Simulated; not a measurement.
# TePd (P6_3/mmc): convergence with scf convergence dr2 threshold

Aim: find how far scf convergence dr2 threshold must go before the results for TePd settle, at PBE. This setting moves, with any that are tied to it; all else stays.

Program: an electronic-structure code. These are calculated values, not measurements. Logs are shortened: lines on timing, memory, paths and dates and some standing lists are left out, and cuts for length are marked.

### Step 1. The crystal as given

The structure is hexagonal, space group P6_3/mmc (No. 194). The conventional cell has a = 4.152 Å, b = 4.152 Å, c = 5.672 Å, α = 90.00°, β = 90.00°, γ = 120.00°. Te (site symmetry -6m2) has 6 Pd at 2.79 Å as nearest neighbours. Pd (site symmetry -3m) is surrounded by 6 Te at 2.79 Å and 2 Pd at 2.84 Å.

### Step 2. With scf convergence dr2 threshold 0.01

input.yaml reads:

```yaml
crystal:
  lattice:
    - [4.1521, 0.0, 0.0]
    - [-2.07605, 3.5958240791, 0.0]
    - [0.0, 0.0, 5.6719]
  atoms:
    - { symbol: Te, position: [0.6666666667, 0.3333333333, 0.75] }
    - { symbol: Te, position: [0.3333333333, 0.6666666667, 0.25] }
    - { symbol: Pd, position: [0.0, 0.0, 0.5] }
    - { symbol: Pd, position: [0.0, 0.0, 0.0] }
hamiltonian:
  xc: pbe
  pseudopotentials: { kind: paw }
kpoints:
  mp_grid: { grid: [6, 6, 4] }
scf:
  occupations: { method: gaussian, width: 0.05 }
  convergence: { dr2_threshold: 0.01 }
output:
  forces: true
  stress: true
  eigenvalues: true
```

Potentials or basis: built-in PAW.

Launch:

```sh
$ dft run input.yaml --threads 2 --pin off --max-ram 5632MiB --backend cpu --events-out ev --progress --plain --runs-dir out
```

What it wrote:

```text
Warning: scf.convergence.dr2_threshold = 1e-2 eV is looser than this run's default, which is 1e-7 eV or tighter. The error in the forces grows as the threshold's square root, so leave the key out unless less accurate forces are enough
Warning: output.stress: scf.convergence.dr2_threshold = 1e-2 eV is looser than the 4e-10 eV advised for a printed stress (1e-10 eV for each atom of the cell: 4). What an SCF threshold leaves in a stress goes as its square root, and in the free energy as the threshold itself, and one threshold admits the most on a small cell: of the crystals measured, under no hybrid functional and no lock of the moments, on runs that ended without the residual-converged pass, on stresses that held no estimate of that error, the worst erred by over 100 MPa in a component at 1e-7 eV an atom and by under 5 at 1e-10. Set scf.convergence.dr2_threshold to 4e-10 eV or tighter. The threshold is an SCF's pass mark: one that does not reach it within its budget of iterations ends unconverged, or closes short of it on a stop that the run arms, and scf.convergence.dr2_threshold's page says what that costs each kind of run
Warning: RAYON_NUM_THREADS=2 ignored (pool sized by the plan → 2); use --threads N
Engine: dft, aarch64-unknown-linux-gnu
Pseudopotentials: kind: paw
Pseudopotential: Te, paw, valence charge 16, recommended cutoff 420 eV (normal), Te.paw
Pseudopotential: Pd, paw, valence charge 18, recommended cutoff 420 eV (normal), Pd.paw
Functional definition: PBE
  parameter kappa = 0.804
  parameter beta = 0.06672455060314922
  exchange = pbe_x(kappa = kappa, mu = beta*pi^2/3)
  correlation = pbe_c(beta = beta)
Crystal: 4 atoms, lattice volume = 84.683 Å³
Basis set: ecut = 420 eV, 1645 PW (Γ), exchange–correlation on 60×60×80 points (8 copies of the dense FFT grid, shifted against one another)
Bands: 41, of which v1, the nominal top of the filled ones, is band 34 counted from 1 (33 counted from 0)
Symmetry: 24 space group operations
Space group: P63/mmc (ITA 194), of the structure as read, at distance tolerance 4.4e-5 Å
k-points: 21 of 144
Non-local potential: Te, projectors of the file, l = 0: 2, l = 1: 2, l = 2: 2, l = 3: 2
Non-local potential: Pd, projectors of the file, l = 0: 2, l = 1: 2, l = 2: 2, l = 3: 1
PAW form: soft (Blöchl's): semilocal exchange-correlation on the pseudo side does not see the compensation charge
PAW one-centre angular grid: Te, 590 points (default); XC on 64 Gauss nodes
PAW one-centre angular grid: Pd, 590 points (default); XC on 64 Gauss nodes
Initial density: superposition of atomic densities (neutral atoms: chi_scale 0, normalization atom), corrected by the library's trained network
Initial wavefunctions: pseudopotential atomic-orbital guess
Functional: x = pbe(κ = 0.804, μ = 0.2195149727645171), c = pbe(β = 0.06672455060314922)
SCF iter   1: F=—  HF=-27906.938782 eV  |F-HF|=—  |Δ(HF+E_count)|=         —  Δρ=3.54e-3  dr2=9.99e-3  ethr=1.77e-3  ⟨swp⟩=6.9  Hψ=3523  notcnv=0  defer=6
preconditioner: auto → LDOS  [insulator: Δε(μ)=0.090 eV  Ē_g=8.689 eV  σ=0.050 eV  W_gap=0.66  n_scr=22 (ndim 8)  ℏωp=22.8 eV  f_vac=0.021  D(μ)=6.18/eV (n_scr^D=60)  ε∞_Penn≈7.9  β→1.0]
iter 2 did not close the SCF: its close was put off for the readings that it lacked (scf_convergence_deferred on its scf_iter line)
SCF iter   2: F=-27906.937180 eV  HF=-27906.938300 eV  |F-HF|=1.12e-3  |Δ(HF+E_count)|=   4.82e-4  Δρ=1.04e-3  dr2=1.47e-3  ethr=1.47e-5  ⟨swp⟩=2.0  Hψ=1415  notcnv=0  defer=24
iter 3 did not close the SCF: its close was put off for the readings that it lacked (scf_convergence_deferred on its scf_iter line)
SCF iter   3: F=-27906.937347 eV  HF=-27906.938186 eV  |F-HF|=8.39e-4  |Δ(HF+E_count)|=   1.14e-4  Δρ=8.83e-4  dr2=9.13e-4  ethr=2.17e-6  ⟨swp⟩=2.3  Hψ=1280  notcnv=0  defer=8
automatic band count: iteration 3 solves 40 bands in place of 41: the levels show a gap, and the empty bands left out lie too high to hold charge; the band table lists the bands solved (type scf.n_extra_bands for more)
iter 4 did not close the SCF: its close was put off for the readings that it lacked (scf_convergence_deferred on its scf_iter line)
SCF iter   4: F=-27906.937982 eV  HF=-27906.938038 eV  |F-HF|=5.60e-5  |Δ(HF+E_count)|=   1.48e-4  Δρ=2.66e-4  dr2=7.29e-5  ethr=1.34e-6  ⟨swp⟩=2.0  Hψ=1042  notcnv=0  defer=8
iter 5 did not close the SCF: its close was put off for the readings that it lacked (scf_convergence_deferred on its scf_iter line)
SCF iter   5: F=-27906.938013 eV  HF=-27906.938014 eV  |F-HF|=1.16e-6  |Δ(HF+E_count)|=   2.43e-5  Δρ=6.69e-5  dr2=4.18e-6  ethr=1.07e-7  ⟨swp⟩=3.0  Hψ=1529  notcnv=0  defer=8
SCF iter   6: F=-27906.938015 eV  HF=-27906.938015 eV  |F-HF|=2.64e-8  |Δ(HF+E_count)|=   7.54e-7  Δρ=1.47e-5  dr2=1.70e-7  ethr=6.15e-9  ⟨swp⟩=3.8  Hψ=2600  notcnv=0
SCF 1 converged in 6 iterations: F = -27906.938015 eV  dr2 = 1.70e-7
SCF converged after 6 iterations
Free energy (F): -27906.938015 eV
Harris-Foulkes:  -27906.938015 eV  (|F-HF|=2.64e-8)
Internal energy: -27906.930096 eV  (E = F + TS)
E sigma→0 (E₀):  -27906.934056 eV
Entropy (-TS):   -0.007919 eV (-1.980 meV/atom)
Fermi energy:    14.921439 eV
--- Per-component energies (eV) ---
  E_band       = -819.195173
  E_kinetic    = 1393.751544
  E_local      = -6527.372332  (includes V_loc(G=0)·N_el)
  E_nonlocal   = -184.631691
  E_hartree    = 3277.567347
  E_xc         = -587.690120
  E_vxc        = -634.038474  (∫ρ·V_xc dr)
  E_paw        = -16827.428704  (= ΣΔE_a)
  E_vpaw       = -1422.026476  (= ΣTr[D̂ρ^β])
  E_aug_tail   = 0.000066  (compensation charges beyond the density's cutoff)
  E_ewald      = -8451.126206
  E_smearing   = -0.007919  (= −TS)
  E_closure    = -0.000000  (closes the sum)
  Σ components = -27906.938015   (vs F -27906.938015, Δ=0.00e0)
--- Forces (eV/Å), atoms counted from 1 ---
  atom   1  Te    -0.00000000    -0.00000000     0.00000000
  atom   2  Te     0.00000000     0.00000000    -0.00000000
  atom   3  Pd     0.00000000     0.00000000     0.00000000
  atom   4  Pd     0.00000000     0.00000000    -0.00000000
  max |Σ_I F_I| component: 5.78e-19 eV/Å
--- Stress (GPa, compression-positive) ---
        4.577703       0.000000      -0.000000
        0.000000       4.577703      -0.000000
       -0.000000      -0.000000       4.065595
  P = ⅓ Tr σ = 4.4070 GPa (44.070 kbar)
--- Band table (eV; the first three rows and the last of 21) ---
  k-point 0: bands = ["-69.7083", "-69.6960", "-35.5256", "-35.4772", "-35.4772", "-35.4616", "-35.4616", "-35.3643", "-22.5923", "-22.5923", "-22.5875", "-22.5872", "-22.5847", "-22.5847", "-22.5827", "-22.5827", "-22.5809", "-22.5809", "1.4967", "3.8770", "8.4518", "9.5258", "9.5258", "10.4628", "11.2796", "11.2796", "11.7356", "11.7356", "12.7720", "12.7720", "13.8911", "13.8911", "14.6674", "15.4606", "16.7545", "16.7545", "17.3560", "18.3475", "20.2150", "20.2150"]
  k-point 1: bands = ["-69.7065", "-69.6978", "-35.5022", "-35.4750", "-35.4750", "-35.4639", "-35.4639", "-35.3881", "-22.5910", "-22.5910", "-22.5874", "-22.5872", "-22.5853", "-22.5853", "-22.5827", "-22.5827", "-22.5816", "-22.5816", "1.7365", "3.3342", "9.2747", "9.7423", "9.7423", "10.7065", "11.2179", "11.2179", "11.4359", "11.4359", "12.3666", "12.3666", "13.9373", "14.2278", "14.7092", "14.7092", "16.5368", "16.5368", "18.1111", "19.3364", "20.3483", "20.3483"]
  k-point 2: bands = ["-69.7022", "-69.7022", "-35.4694", "-35.4694", "-35.4694", "-35.4694", "-35.4454", "-35.4454", "-22.5879", "-22.5879", "-22.5879", "-22.5879", "-22.5873", "-22.5873", "-22.5824", "-22.5824", "-22.5824", "-22.5824", "2.4123", "2.4123", "10.3575", "10.3575", "10.3575", "10.3575", "10.6669", "10.6669", "11.8485", "11.8485", "11.8485", "11.8485", "13.1260", "13.1260", "15.8258", "15.8258", "15.8258", "15.8258", "19.4849", "19.4849", "20.8930", "20.8930"]
  k-point 20: bands = ["-69.7021", "-69.7021", "-35.4709", "-35.4709", "-35.4706", "-35.4706", "-35.4452", "-35.4452", "-22.5904", "-22.5904", "-22.5873", "-22.5873", "-22.5826", "-22.5826", "-22.5823", "-22.5823", "-22.5821", "-22.5821", "3.2532", "3.2532", "9.2233", "9.2233", "9.8981", "9.8981", "10.6138", "10.6138", "11.9316", "11.9316", "11.9727", "11.9727", "12.6385", "12.6385", "12.9914", "12.9914", "17.0598", "17.0598", "20.3159", "20.3159", "20.6136", "20.6136"]
```

Run time: 1.9 s. Hardware: 2 threads of Arm Neoverse V2, shared host; peak memory 0.37 GiB.

Results:

```
Free energy            : -27906.9380 eV
Pressure               : 4.4 GPa
Band gap on the k mesh : none (metal or under the smearing width)
```

### Step 3. With scf convergence dr2 threshold 0.001

input.yaml: that of step 2 with these lines changed.

```diff
@@ -17,3 +17,3 @@
   occupations: { method: gaussian, width: 0.05 }
-  convergence: { dr2_threshold: 0.01 }
+  convergence: { dr2_threshold: 0.001 }
 output:
```

Potentials or basis: built-in PAW.

Launch:

```sh
$ dft run input.yaml --threads 2 --pin off --max-ram 5632MiB --backend cpu --events-out ev --progress --plain --runs-dir out
```

Wall time 1.9 s (2 threads of Arm Neoverse V2, shared host); peak memory 0.37 GiB.

What came out:

```yaml
Free_energy: -27906.9380 eV
Pressure: 4.4 GPa
Band_gap_on_the_k_mesh: none (metal or under the smearing width)
```

### Step 4. With scf convergence dr2 threshold 0.0001

input.yaml: that of step 3 with these lines changed.

```diff
@@ -17,3 +17,3 @@
   occupations: { method: gaussian, width: 0.05 }
-  convergence: { dr2_threshold: 0.001 }
+  convergence: { dr2_threshold: 0.0001 }
 output:
```

Launch:

```sh
$ dft run input.yaml --threads 2 --pin off --max-ram 5632MiB --backend cpu --events-out ev --progress --plain --runs-dir out
```

It took 2 s on 2 threads of Arm Neoverse V2, shared host; peak memory 0.37 GiB.

What came out:

```
Free energy            : -27906.9380 eV
Pressure               : 4.4 GPa
Band gap on the k mesh : none (metal or under the smearing width)
```

### Step 5. With scf convergence dr2 threshold 1e-05

input.yaml: that of step 4 with these lines changed.

```diff
@@ -17,3 +17,3 @@
   occupations: { method: gaussian, width: 0.05 }
-  convergence: { dr2_threshold: 0.0001 }
+  convergence: { dr2_threshold: 1.0e-05 }
 output:
```

Launch:

```sh
$ dft run input.yaml --threads 2 --pin off --max-ram 5632MiB --backend cpu --events-out ev --progress --plain --runs-dir out
```

Run time: 2 s. Hardware: 2 threads of Arm Neoverse V2, shared host; peak memory 0.37 GiB.

Results:

| Quantity | Value |
| --- | --- |
| Free energy | -27906.9380 eV |
| Pressure | 4.4 GPa |
| Band gap on the k mesh | none (metal or under the smearing width) |

### Step 6. With scf convergence dr2 threshold 1e-06

input.yaml: that of step 5 with these lines changed.

```diff
@@ -17,3 +17,3 @@
   occupations: { method: gaussian, width: 0.05 }
-  convergence: { dr2_threshold: 1.0e-05 }
+  convergence: { dr2_threshold: 1.0e-06 }
 output:
```

Potentials or basis: built-in PAW.

Launch:

```sh
$ dft run input.yaml --threads 2 --pin off --max-ram 5632MiB --backend cpu --events-out ev --progress --plain --runs-dir out
```

Wall time 2 s (2 threads of Arm Neoverse V2, shared host); peak memory 0.37 GiB.

Results (log left out):

- Free energy: -27906.9380 eV
- Pressure: 4.4 GPa
- Band gap on the k mesh: none (metal or under the smearing width)

### Step 7. With scf convergence dr2 threshold 1e-07

input.yaml: that of step 6 with these lines changed.

```diff
@@ -17,3 +17,3 @@
   occupations: { method: gaussian, width: 0.05 }
-  convergence: { dr2_threshold: 1.0e-06 }
+  convergence: { dr2_threshold: 1.0e-07 }
 output:
```

Launch:

```sh
$ dft run input.yaml --threads 2 --pin off --max-ram 5632MiB --backend cpu --events-out ev --progress --plain --runs-dir out
```

It took 2 s on 2 threads of Arm Neoverse V2, shared host; peak memory 0.37 GiB.

The run converged. Its results:

```
Free energy            : -27906.9380 eV
Pressure               : 4.4 GPa
Band gap on the k mesh : none (metal or under the smearing width)
```

### Step 8. With scf convergence dr2 threshold 1e-09

input.yaml: that of step 7 with these lines changed.

```diff
@@ -17,3 +17,3 @@
   occupations: { method: gaussian, width: 0.05 }
-  convergence: { dr2_threshold: 1.0e-07 }
+  convergence: { dr2_threshold: 1.0e-09 }
 output:
```

Launch:

```sh
$ dft run input.yaml --threads 2 --pin off --max-ram 5632MiB --backend cpu --events-out ev --progress --plain --runs-dir out
```

Wall time 2.1 s (2 threads of Arm Neoverse V2, shared host); peak memory 0.37 GiB.

The run converged. Its results:

- Free energy: -27906.9380 eV
- Pressure: 4.4 GPa
- Band gap on the k mesh: none (metal or under the smearing width)

### Step 9. With scf convergence dr2 threshold 1e-11

input.yaml: that of step 8 with these lines changed.

```diff
@@ -17,3 +17,3 @@
   occupations: { method: gaussian, width: 0.05 }
-  convergence: { dr2_threshold: 1.0e-09 }
+  convergence: { dr2_threshold: 1.0e-11 }
 output:
```

Potentials or basis: built-in PAW.

Launch:

```sh
$ dft run input.yaml --threads 2 --pin off --max-ram 5632MiB --backend cpu --events-out ev --progress --plain --runs-dir out
```

Wall time 2.4 s (2 threads of Arm Neoverse V2, shared host); peak memory 0.38 GiB.

It converged, with:

* Free energy: -27906.9380 eV
* Pressure: 4.4 GPa
* Band gap on the k mesh: none (metal or under the smearing width)

### Step 10. Result

```
scf convergence dr2 threshold  energy less the tightest run, at zero smearing (meV/atom)  SCF cycles  CPU time (s)  peak memory (GiB)
                         0.01                                                       0.00           6           3.7               0.37
                        0.001                                                       0.00           6           3.7               0.37
                       0.0001                                                       0.00           6           3.8               0.37
                        1e-05                                                       0.00           6           3.8               0.37
                        1e-06                                                       0.00           6           3.8               0.37
                        1e-07                                                       0.00           7           3.8               0.37
                        1e-09                                                       0.00           8             4               0.37
                        1e-11                                                       0.00          10           4.7               0.38
```

Against the tightest run, the energy stays within 1 meV/atom from 0.01 on. The tightest run that finished is the yardstick and may itself not be fully converged.
